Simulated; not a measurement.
# CaSe: a jump of N

Method: DFT PBEsol, scalar-relativistic, plane waves, PAW. Settings: 420 eV cutoff, 2×2×2 k-mesh, Gaussian smearing of 0.02 eV, collinear spin.

Host crystal, relaxed:

```xyz
2
Lattice="0.0000 2.9349 2.9349 2.9349 0.0000 2.9349 2.9349 2.9349 0.0000" Properties=species:S:1:pos:R:3 pbc="T T T"
Ca    0.0000    0.0000    0.0000
Se    2.9349    2.9349    2.9349
```

In a supercell of 16 host sites, interstitial N hops to an equivalent place, moving 1.57 Å between the relaxed ends. Climbing-image nudged elastic band at fixed cell with images 0 (start) to 6 (end), the path measured over all atoms, converged to 0.05 eV/Å; the order of the saddle wasn't checked, and the small cell leaves errors of about a tenth of an eV.

Supercell rows in host cell vectors: 0 -2 2; 0 -2 0; 2 -2 0. N was set at (0.250, 0.250, 0.250) of the host cell.

At the relaxed start N has 1 Se at 1.83 Å, 3 Ca at 2.31 Å.

Starting moments were lost in some runs.

Q: How high is the barrier, and where does the atom pass?

A: 0.38 eV at image 3, where N has 1 Se at 1.80 Å, 2 Ca at 2.26 Å, 2 Ca at 2.99 Å.

Cost: 1 run of about 81 core-minutes, on Arm Neoverse V1 (shared hosts).